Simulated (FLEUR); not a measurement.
# BaO (Fm-3m) in FLEUR: further runs

The runs below take BaO through equation of state, with PBEsol.

Program: FLEUR MaX-R8.1 (later development tree). These are calculated values, not measurements. Logs are shortened: lines on timing, memory, paths and dates and some standing lists are left out, and cuts for length are marked.

**1. The structure**

It takes space group Fm-3m (No. 225, cubic). The conventional cell has a = 5.500 Å, b = 5.500 Å, c = 5.500 Å, α = 90.00°, β = 90.00°, γ = 90.00°. Around Ba (site symmetry m-3m) lie 6 O at 2.75 Å. Around O (site symmetry m-3m) lie 6 Ba at 2.75 Å.

**2. Equation of state, PBEsol, 19.55 Å³/atom (volume scaled by 0.94)**

Input file inp.xml:

```xml
<?xml version="1.0" encoding="UTF-8" standalone="no"?>
<fleurInput fleurInputVersion="0.39">
   <comment>
      BaO                                                                                                 
   </comment>
   <calculationSetup>
      <cutoffs Kmax="4.1" Gmax="12.7" GmaxXC="12.7" numbands="0"/>
      <scfLoop itmax="60" minDistance="0.00001" maxIterBroyd="15" imix="Anderson" alpha="0.05" precondParam="0.0" spinf="2.0" sdNocoIR="T"/>
      <coreElectrons ctail="T" frcor="F" kcrel="0" coretail_lmax="0"/>
      <xcFunctional name="PBEs" relativisticCorrections="F"/>
      <magnetism jspins="1"/>
      <soc l_soc="F" theta="0.0" phi="0.0" spav="F"/>
      <expertModes spex="0" secvar="F"/>
      <geometryOptimization l_f="F" forcealpha="1.0" forcemix="BFGS" epsdisp="0.00001" epsforce="0.00001"/>
      <ldaU l_linMix="F" mixParam="0.05" spinf="1.0"/>
   </calculationSetup>
   <cell>
      <bzIntegration valenceElectrons="26.0" mode="hist" fermiSmearingEnergy="0.00183747">
         <kPointListSelection listName="default-1"/>
         <!-- k-points included here -->
         <xi:include xmlns:xi="http://www.w3.org/2001/XInclude" href="kpts.xml"> </xi:include>
      </bzIntegration>
      <!-- symmetry operations included here -->
      <xi:include xmlns:xi="http://www.w3.org/2001/XInclude" href="sym.xml"> </xi:include>
      <bulkLattice scale="0.9795861087">
         <bravaisMatrix>
            <row-1>    0.0000000000000000     5.1967468426499996     5.1967468426499996</row-1>
            <row-2>    5.1967468426499996     0.0000000000000000     5.1967468426499996</row-2>
            <row-3>    5.1967468426499996     5.1967468426499996     0.0000000000000000</row-3>
         </bravaisMatrix>
      </bulkLattice>
   </cell>
   <atomSpecies>
      <species name="Barium (Ba)" element="Ba" atomicNumber="56">
         <mtSphere radius="2.58" gridPoints="879" logIncrement="0.015"/>
         <atomicCutoffs lmax="10" lnonsphr="10"/>
         <electronConfig flipSpins="F">
            <coreConfig>(1s1/2) (2s1/2) (2p1/2) (2p3/2) (3s1/2) (3p1/2) (3p3/2) (4s1/2) (3d3/2) (3d5/2) (4p1/2) (4p3/2)</coreConfig>
            <valenceConfig>(5s1/2) (4d3/2) (4d5/2) (5p1/2) (5p3/2) (6s1/2)</valenceConfig>
         </electronConfig>
         <energyParameters s="6" p="5" d="4" f="4"/>
         <lo type="SCLO" l="0" n="5" eDeriv="0"/>
         <lo type="HELO" l="1" n="6" eDeriv="0"/>
         <lo type="HELO" l="1" n="6" eDeriv="1"/>
         <lo type="HELO" l="2" n="5" eDeriv="0"/>
         <lo type="HELO" l="2" n="5" eDeriv="1"/>
         <lo type="SCLO" l="3" n="4" eDeriv="2"/>
      </species>
      <species name="Oxygen (O)" element="O" atomicNumber="8">
         <mtSphere radius="2.09" gridPoints="715" logIncrement="0.015"/>
         <atomicCutoffs lmax="9" lnonsphr="9"/>
         <electronConfig flipSpins="F">
            <coreConfig>(1s1/2)</coreConfig>
            <valenceConfig>(2s1/2) (2p1/2) (2p3/2)</valenceConfig>
            <stateOccupation state="(2p1/2)" spinUp="0.666667" spinDown="0.666667"/>
            <stateOccupation state="(2p3/2)" spinUp="1.333333" spinDown="1.333333"/>
         </electronConfig>
         <energyParameters s="2" p="2" d="3" f="4"/>
         <lo type="SCLO" l="0" n="2" eDeriv="2"/>
         <lo type="SCLO" l="1" n="2" eDeriv="2"/>
         <lo type="SCLO" l="2" n="3" eDeriv="2"/>
      </species>
   </atomSpecies>
   <atomGroups>
      <atomGroup species="Barium (Ba)">
         <relPos label="                   1">.0000000000 .0000000000 .0000000000</relPos>
         <force calculate="T" relaxXYZ="TTT"/>
      </atomGroup>
      <atomGroup species="Oxygen (O)">
         <relPos label="                   2">1.000/2.000 1.000/2.000 1.000/2.000</relPos>
         <force calculate="T" relaxXYZ="TTT"/>
      </atomGroup>
   </atomGroups>
   <output dos="F" band="F" slice="F">
      <checks vchk="F" cdinf="F"/>
      <bandDOS minEnergy="-.5*Htr" maxEnergy="0.5*Htr" sigma="0.015" storeEVData="T"/>
      <vacuumDOS vacdos="F" integ="F" star="F" nstars="0" locx1="0.0" locy1="0.0" locx2="0.0" locy2="0.0" nstm="0" tworkf="0.0"/>
      <unfoldingBand unfoldBand="F" supercellX="1" supercellY="1" supercellZ="1"/>
      <plotting iplot="0" polar="F">
         <plot TwoD="T" vec1="  1.0  0.0  0.0" vec2="  0.0  1.0  0.0" vec3="  0.0  0.0  1.0" zero="  0.0  0.0  0.0" file="plot"/>
      </plotting>
      <chargeDensitySlicing numkpt="0" minEigenval="0.0" maxEigenval="0.0" nnne="0" pallst="F"/>
      <specialOutput eonly="F"/>
      <moessbauerParams electricFieldGradient="T" isomerShift="T" coreHyperfine="T" valenceHyperfine="T"/>
      <magneticCircularDichroism mcd="F" energyLo="-10.0" energyUp="0.0"/>
   </output>
  <!-- We include the file relax.xml here to enable relaxations (see documentation) -->
  <xi:include xmlns:xi="http://www.w3.org/2001/XInclude" href="relax.xml"> <xi:fallback/> </xi:include>
</fleurInput>
```

Potentials or basis: all-electron, FLAPW.

On the command line:

```sh
inpgen -f crystal.txt -profile fastHighL
# inp.xml edited to the form shown
fleur_MPI
```

Standard output:

```text
Welcome to FLEUR        (www.flapw.de)
      MaX-Release 8.1          (www.max-centre.eu)

 ========== k-point set info ==========
 Selected k-point list: default-1
 k-point list type: mesh
 8 x 8 x 8
 Number of k points: 29

 ------------Calculation Setup---------------------------
 Number of MPI-tasks      :            1
 Number of PE/node        :            1
 Number of OMP-threads    :            1
 Most efficient MPI parallelization for:
           1          29
 Additional eigenvalue parallelization possible
 Number of basis functions:          415
 Approximate size of matrices (H+S) per k-point:         0.003 GB
 --------------------------------------------------------
 Iteration:     1   Distance:      20.34829340 me/bohr^3
 Iteration:     2   Distance:      16.71030777 me/bohr^3
 Iteration:     3   Distance:       5.68074693 me/bohr^3
 Iteration:     4   Distance:       9.35402343 me/bohr^3
 Iteration:     5   Distance:       1.26539312 me/bohr^3
 Iteration:     6   Distance:       1.02640843 me/bohr^3
 Iteration:     7   Distance:       0.28082462 me/bohr^3
 Iteration:     8   Distance:       0.13406241 me/bohr^3
 Iteration:     9   Distance:       0.01998059 me/bohr^3
 Iteration:    10   Distance:       0.01056584 me/bohr^3
 Iteration:    11   Distance:       0.00289127 me/bohr^3
 Iteration:    12   Distance:       0.00188393 me/bohr^3
 Iteration:    13   Distance:       0.00082959 me/bohr^3
 Iteration:    14   Distance:       0.00007468 me/bohr^3
 Iteration:    15   Distance:       0.00000502 me/bohr^3

 ********************************************************************
 Run finished successfully
 Stop message:
   all done
 ********************************************************************
```

out.xml (last iteration):

```text
<iteration numberForCurrentRun="   15" overallNumber="   15">
         <energyParameters units="Htr">
            <atomicEP atomType="1" spin="1" branch="6s" branchLowest="-0.40" branchHighest="3.58" value="0.2837403093"/>
            <atomicEP atomType="1" spin="1" branch="5p" branchLowest="-6.01" branchHighest="0.33" value="-0.0845168094"/>
            <atomicEP atomType="1" spin="1" branch="4d" branchLowest="-27.44" branchHighest="-2.66" value="-2.6237551378"/>
            <atomicEP atomType="1" spin="1" branch="4f" branchLowest="-9.99" branchHighest="0.82" value="0.5493569940"/>
            <loAtomicEP atomType="1" spin="1" branch="5s" branchLowest="-8.31" branchHighest="-0.40" value="-0.6268324706"/>
            <heloAtomicEP atomType="1" spin="1" branch="6p" branchLowest="2.90" branchHighest="2.90" value="2.9026303511"/>
            <heloAtomicEP atomType="1" spin="1" branch="6p" branchLowest="2.90" branchHighest="2.90" value="2.9026303511"/>
            <heloAtomicEP atomType="1" spin="1" branch="5d" branchLowest="1.12" branchHighest="1.12" value="1.1229093208"/>
            <heloAtomicEP atomType="1" spin="1" branch="5d" branchLowest="1.12" branchHighest="1.12" value="1.1229093208"/>
            <loAtomicEP atomType="1" spin="1" branch="4f" branchLowest="-9.99" branchHighest="0.82" value="0.5491637940"/>
            <atomicEP atomType="2" spin="1" branch="2s" branchLowest="-18.13" branchHighest="-0.03" value="-0.2527382191"/>
            <atomicEP atomType="2" spin="1" branch="2p" branchLowest="-9.99" branchHighest="0.57" value="0.2599604912"/>
            <atomicEP atomType="2" spin="1" branch="3d" branchLowest="-9.99" branchHighest="3.10" value="0.6654499601"/>
            <atomicEP atomType="2" spin="1" branch="4f" branchLowest="-9.99" branchHighest="5.16" value="0.8271230387"/>
            <loAtomicEP atomType="2" spin="1" branch="2s" branchLowest="-18.13" branchHighest="-0.03" value="-0.2527382191"/>
            <loAtomicEP atomType="2" spin="1" branch="2p" branchLowest="-9.99" branchHighest="0.57" value="0.2596415593"/>
            <loAtomicEP atomType="2" spin="1" branch="3d" branchLowest="-9.99" branchHighest="3.10" value="0.6654505150"/>
         </energyParameters>
         <eigenvalues>
            <eigenvaluesAt spin="1" ikpt="1" k_x="0.00000000" k_y="0.00000000" k_z="0.00000000">
                      -2.6616505558       -2.6616505558       -2.6616505558       -2.6612108339       -2.6612108339
                      -0.6355044728       -0.2452784851       -0.0585933846       -0.0585933846       -0.0585933846
                       0.2864375559        0.2864375559        0.2864375559        0.4516390431        0.4825529592
                       0.4825529592        0.4825529592        0.5745912286        0.5745912286        0.5800319318
                       0.7062908702
            </eigenvaluesAt>
            <eigenvaluesAt spin="1" ikpt="2" k_x="0.00000000" k_y="0.00000000" k_z="0.12500000">
                      -2.6616490826       -2.6616488290       -2.6616488290       -2.6612095765       -2.6612095765
[... 49 lines left out ...]
            <spinDependentCharge spin="1" total="64.0000000" interstitial="2.4123613" mtSpheres="61.5876387"/>
            <totalCharge value="63.9999999966"/>
         </allElectronCharges>
         <moessbauerParams unitsHFF="kG" unitsIS="e/bohr^3" unitsEFG="Htr/bohr^2">
            <coreIsomerShift atomType="1" isTotal="329583.62866">
               <shell n="1" l="0" isomerShift="284503.93270"/>
               <shell n="2" l="0" isomerShift="34956.09398"/>
               <shell n="2" l="1" isomerShift="1092.62492"/>
               <shell n="3" l="0" isomerShift="7123.76476"/>
               <shell n="3" l="1" isomerShift="243.33341"/>
               <shell n="4" l="0" isomerShift="1611.40452"/>
               <shell n="3" l="2" isomerShift="0.00006"/>
               <shell n="4" l="1" isomerShift="52.47432"/>
            </coreIsomerShift>
            <coreIsomerShift atomType="2" isTotal="303.29403">
               <shell n="1" l="0" isomerShift="303.29403"/>
            </coreIsomerShift>
            <isomerShift atomType="1" nucleusRadius="0.0001219" averageDensity="329860.78019"/>
            <isomerShift atomType="2" nucleusRadius="0.0000595" averageDensity="318.47902"/>
            <electricFieldGradient atomType="1" VXX="0.00000" VYY="0.00000" VZZ="0.00000" asymParam="0.00000">
            </electricFieldGradient>
            <electricFieldGradient atomType="2" VXX="0.00000" VYY="0.00000" VZZ="0.00000" asymParam="0.00000">
            </electricFieldGradient>
         </moessbauerParams>
         <totalEnergy                                    value="    -8211.3031417200" units="Htr">
            <sumOfEigenvalues                            value="    -5034.5575849653">
               <coreElectrons value="-5007.3038630728"/>
               <valenceElectrons value="-27.2537218925"/>
            </sumOfEigenvalues>
            <densityCoulombPotentialIntegral value="-13526.5095178910"/>
            <densityEffectivePotentialIntegral value="-13794.1179160379"/>
            <chargeDenXCDenIntegral value="-203.5402281323"/>
            <FockExchangeEnergyValence value="0.0000000000"/>
            <FockExchangeEnergyCore value="0.0000000000"/>
            <atomTypeDependentContributions atomType="1">
               <electronNucleiInteractionDifferentMTs value="9877.0257276998"/>
               <MadelungTerm value="-35.3865210680"/>
            </atomTypeDependentContributions>
            <atomTypeDependentContributions atomType="2">
               <electronNucleiInteractionDifferentMTs value="90.3476099243"/>
               <MadelungTerm value="-1.3086270227"/>
            </atomTypeDependentContributions>
            <tkbTimesEntropy value="0.0000000000"/>
            <freeEnergy value="-8211.3031417200"/>
            <extrapolationTo0K value="-8211.3031417200"/>
         </totalEnergy>
         <densityConvergence units="me/bohr^3">
            <chargeDensity spin="1" distance="0.0000050175"/>
         </densityConvergence>
      </iteration>
```

Run time: 19 s. Hardware: 1 thread of Intel Xeon 6975P-C (Granite Rapids), shared host; peak memory 0.07 GiB.

What came out:

| Property | Result |
| --- | --- |
| Free energy | -223440.9414 eV |
| Band gap on the k mesh | 1.60 eV, direct |
| Valence electrons inside the program's atomic spheres | Ba 17.33; O 6.26 (radii Ba 2.58, O 2.09 bohr) |

Caveat: spin-orbit coupling is left out, which moves the levels of the heavy elements.

**3. Equation of state, PBEsol, 19.97 Å³/atom (volume scaled by 0.96)**

Changes to inp.xml since step 2:

```diff
@@ -24,3 +24,3 @@
       <xi:include xmlns:xi="http://www.w3.org/2001/XInclude" href="sym.xml"> </xi:include>
-      <bulkLattice scale="0.9795861087">
+      <bulkLattice scale="0.9864848297">
          <bravaisMatrix>
```

Potentials or basis: all-electron, FLAPW.

On the command line:

```sh
inpgen -f crystal.txt -profile fastHighL
# inp.xml edited to the form shown
fleur_MPI
```

It took 19 s on 1 thread of Intel Xeon 6975P-C (Granite Rapids), shared host; peak memory 0.07 GiB.

Results (log left out):

| Quantity | Value |
| --- | --- |
| Free energy | -223440.9621 eV |
| Band gap on the k mesh | 1.70 eV, direct |
| Valence electrons inside the program's atomic spheres | Ba 17.32; O 6.24 (radii Ba 2.58, O 2.09 bohr) |

Caveat: spin-orbit coupling is left out, which moves the levels of the heavy elements.

**4. Equation of state, PBEsol, 20.38 Å³/atom (volume scaled by 0.98)**

Changes to inp.xml since step 3:

```diff
@@ -24,3 +24,3 @@
       <xi:include xmlns:xi="http://www.w3.org/2001/XInclude" href="sym.xml"> </xi:include>
-      <bulkLattice scale="0.9864848297">
+      <bulkLattice scale="0.9932883884">
          <bravaisMatrix>
```

On the command line:

```sh
inpgen -f crystal.txt -profile fastHighL
# inp.xml edited to the form shown
fleur_MPI
```

It took 20 s on 1 thread of Intel Xeon 6975P-C (Granite Rapids), shared host; peak memory 0.07 GiB.

Results (log left out):

- Free energy: -223440.9730 eV
- Band gap on the k mesh: 1.78 eV, direct
- Valence electrons inside the program's atomic spheres: Ba 17.31; O 6.23 (radii Ba 2.58, O 2.09 bohr)

Caveat: spin-orbit coupling is left out, which moves the levels of the heavy elements.

**5. Equation of state, PBEsol, 20.80 Å³/atom**

Changes to inp.xml since step 4:

```diff
@@ -24,3 +24,3 @@
       <xi:include xmlns:xi="http://www.w3.org/2001/XInclude" href="sym.xml"> </xi:include>
-      <bulkLattice scale="0.9932883884">
+      <bulkLattice scale="1.0000000000">
          <bravaisMatrix>
```

On the command line:

```sh
inpgen -f crystal.txt -profile fastHighL
# inp.xml edited to the form shown
fleur_MPI
```

It took 20 s on 1 thread of Intel Xeon 6975P-C (Granite Rapids), shared host; peak memory 0.07 GiB.

It converged, with:

```
Free energy                                           : -223440.9751 eV
Band gap on the k mesh                                : 1.86 eV, direct
Valence electrons inside the program's atomic spheres : Ba 17.29; O 6.21 (radii Ba 2.58, O 2.09 bohr)
```

Caveat: spin-orbit coupling is left out, which moves the levels of the heavy elements.

**6. Equation of state, PBEsol, 21.21 Å³/atom (volume scaled by 1.02)**

Changes to inp.xml since step 5:

```diff
@@ -24,3 +24,3 @@
       <xi:include xmlns:xi="http://www.w3.org/2001/XInclude" href="sym.xml"> </xi:include>
-      <bulkLattice scale="1.0000000000">
+      <bulkLattice scale="1.0066227096">
          <bravaisMatrix>
```

Potentials or basis: all-electron, FLAPW.

On the command line:

```sh
inpgen -f crystal.txt -profile fastHighL
# inp.xml edited to the form shown
fleur_MPI
```

It took 21 s on 1 thread of Intel Xeon 6975P-C (Granite Rapids), shared host; peak memory 0.07 GiB.

Results (log left out):

* Free energy: -223440.9691 eV
* Band gap on the k mesh: 1.93 eV, direct
* Valence electrons inside the program's atomic spheres: Ba 17.28; O 6.20 (radii Ba 2.58, O 2.09 bohr)

Caveat: spin-orbit coupling is left out, which moves the levels of the heavy elements.

**7. Equation of state, PBEsol, 21.63 Å³/atom (volume scaled by 1.04)**

Changes to inp.xml since step 6:

```diff
@@ -24,3 +24,3 @@
       <xi:include xmlns:xi="http://www.w3.org/2001/XInclude" href="sym.xml"> </xi:include>
-      <bulkLattice scale="1.0066227096">
+      <bulkLattice scale="1.0131594038">
          <bravaisMatrix>
```

On the command line:

```sh
inpgen -f crystal.txt -profile fastHighL
# inp.xml edited to the form shown
fleur_MPI
```

Run time: 24 s. Hardware: 1 thread of Intel Xeon 6975P-C (Granite Rapids), shared host; peak memory 0.08 GiB.

It converged, with:

| Quantity | Value |
| --- | --- |
| Free energy | -223440.9562 eV |
| Band gap on the k mesh | 2.00 eV, direct |
| Valence electrons inside the program's atomic spheres | Ba 17.27; O 6.19 (radii Ba 2.58, O 2.09 bohr) |

Caveat: spin-orbit coupling is left out, which moves the levels of the heavy elements.

**8. Equation of state, PBEsol, 22.04 Å³/atom (volume scaled by 1.06)**

Changes to inp.xml since step 7:

```diff
@@ -24,3 +24,3 @@
       <xi:include xmlns:xi="http://www.w3.org/2001/XInclude" href="sym.xml"> </xi:include>
-      <bulkLattice scale="1.0131594038">
+      <bulkLattice scale="1.0196128224">
          <bravaisMatrix>
```

On the command line:

```sh
inpgen -f crystal.txt -profile fastHighL
# inp.xml edited to the form shown
fleur_MPI
```

It took 24 s on 1 thread of Intel Xeon 6975P-C (Granite Rapids), shared host; peak memory 0.07 GiB.

It converged, with:

```yaml
Free_energy: -223440.9371 eV
Band_gap_on_the_k_mesh: 2.06 eV, direct
Valence_electrons_inside_the_program's_atomic_spheres: Ba 17.26; O 6.17 (radii Ba 2.58, O 2.09 bohr)
```

Caveat: spin-orbit coupling is left out, which moves the levels of the heavy elements.

**9. Equation of state, PBEsol**

Potentials or basis: all-electron, FLAPW.

No new run: the results of the series are fitted here.

Results:

```yaml
Equilibrium_volume: 20.69 Å³/atom
Bulk_modulus: 78 GPa
Pressure_derivative_of_the_bulk_modulus: 4.7
```

Energy against volume, from the lowest point:
| volume (Å³/atom) | energy (meV/atom) |
| --- | --- |
| 19.549 | 16.84 |
| 19.965 | 6.45 |
| 20.381 | 1.03 |
| 20.797 | 0.00 |
| 21.213 | 2.96 |
| 21.629 | 9.40 |
| 22.045 | 18.99 |
